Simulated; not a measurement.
**Calculated electric field gradients for Ga2S3 under strain**

The cell is an entry of the Crystallography Open Database (COD), relaxed with PBE at fixed cell and then changed (z stretched by 3 %, ions relaxed).

```xyz
10
Lattice="5.5535 -3.1975 0.0000 5.5535 3.1975 0.0000 -3.6339 0.0000 6.1876" Properties=species:S:1:pos:R:3 pbc="T T T"
Ga    5.5615   -0.6168    0.7808
Ga    3.7445    0.6168    3.8746
Ga    1.8130   -0.4324    0.7184
Ga   -0.0040    0.4324    3.8123
S     1.9006   -2.6616    6.1153
S     3.7176    2.6616    3.0215
S     1.9390   -0.6184    3.0743
S     0.1220    0.6184    6.1682
S     7.4719    0.5247    0.0332
S     5.6549   -0.5247    3.1270
```

Sites (sets of like atoms) are named by element and the number of their first atom in this list.

Method: Kohn–Sham DFT, PBE, plane waves and PAW, scalar-relativistic, 420 eV cutoff, Γ-centred 8×8×7 k-points, Fermi–Dirac smearing 0.02 eV.

V_zz is the principal component of the electric field gradient with the largest magnitude, η = (V_xx − V_yy)/V_zz and C_Q = eQV_zz/h.

⁶⁹Ga: I = 3/2, Q = 171.0 mb; S-33: I = 3/2, Q = -69.40 mb. Q values from Pyykkö, Mol. Phys. 116, 1328 (2018).

Question: Give the quadrupolar parameters of the distinct sites.

Answer: 

```
site  atoms (order as listed)                 first shell  V_xx, V_yy, V_zz (10²¹ V/m²)     η  C_Q (MHz)
 Ga1                     1, 2          4 S at 2.22–2.35 Å             1.93, 3.49, -5.42  0.29      -22.4
 Ga3                     3, 4          4 S at 2.22–2.37 Å             2.22, 3.56, -5.78  0.23      -23.9
  S5                     5, 6  2 Ga at 2.22 Å, angle 105°           4.01, 11.35, -15.36  0.48       25.8
  S7                     7, 8         3 Ga at 2.33–2.37 Å            4.37, 5.81, -10.18  0.14       17.1
  S9                    9, 10              3 Ga at 2.35 Å            4.50, 5.94, -10.44  0.14       17.5
```

At Ga1 and Ga3 V_zz points along its shortest bond, to S (within 6°) in each case. At S7 and S9 V_zz stands upright on the plane through its three neighbours (within 2°) in each case. At S5 V_zz stands upright on the plane of its two bonds (within 2°).

Run time: the run behind this (10 atoms in its input) took 3.3 min (wall time) on 4 threads of Intel Xeon Platinum 8488C (Sapphire Rapids), with a peak memory of 1.6 GiB. The command was `dft run input.yaml --threads 4 --pin off --max-ram 8192MiB --backend cpu --events-out ev --progress --plain --runs-dir out`. The host was shared, and the program was a development build.
